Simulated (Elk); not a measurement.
**Sn: band structure with LDA**

The system is Sn.

```
Sn
1.0
    -2.02919    2.02919    1.66076
     2.02919   -2.02919    1.66076
     2.02919    2.02919   -1.66076
Sn
1
Direct
  0.00000 0.00000 0.00000
```

This isn't the form of Sn at room conditions, which is tetragonal (white tin).

- Program: Elk 11.2.3 (patched build)
- Task: band structure
- Functional: LDA
- Potentials or basis: APW+lo
- rgkmax: 8
- k mesh: 10 × 10 × 10
- Occupations: fermi-dirac, width 0.05 eV
- Spin: no spin polarisation
- Band path: G-X-M-G-Z-P-N-Z1-M
- tasks: [0, 21]
- Muffin-tin radii: Sn 2.6 bohr
- gmaxvr: 14
- lmaxapw: 10
- lmaxo: 10
- nrmtscf: 1.5
- nempty: 8
- epspot: 1e-06
- epsengy: 1e-05
- maxscl: 120
- tforce: yes

The band gap along the path is none (metal or under the smearing width). The density of states at the Fermi level is 0.61 states/eV per cell.

Levels at the corners of the path, in eV from the Fermi level:
```
point  band 6  band 7  band 8  band 9  band 10  band 11  band 12  band 13  band 14  band 15
    Γ  -21.31  -21.30  -21.19  -11.02     6.73     6.73     9.21    10.39    11.52    13.17
    X  -21.27  -21.23  -21.15   -7.31    -4.59     5.75     7.72    10.49    11.07    12.26
    M  -21.16  -21.16  -21.13   -3.52    -1.51    -1.51     2.54     3.23     6.25    21.12
    Γ  -21.31  -21.30  -21.19  -11.02     6.73     6.73     9.21    10.39    11.52    13.17
    Z  -21.19  -21.19  -21.15   -3.50    -1.08    -1.08     0.07     3.55     9.69    18.28
    P  -21.27  -21.22  -21.18   -4.97    -2.08    -0.81    -0.81    15.56    15.56    16.60
    N  -21.23  -21.16  -21.14   -5.82    -4.08     3.07     4.35     7.30     7.54    14.24
   Z1  -21.19  -21.19  -21.15   -3.50    -1.08    -1.08     0.07     3.55     9.69    18.28
    M  -21.16  -21.16  -21.13   -3.52    -1.51    -1.51     2.54     3.23     6.25    21.12
```

Run time: 21 s on 2 threads of Arm Neoverse V2, on a shared host, peak memory 0.1 GiB.

Caveat: spin-orbit coupling is left out, which moves the levels of the heavy elements.
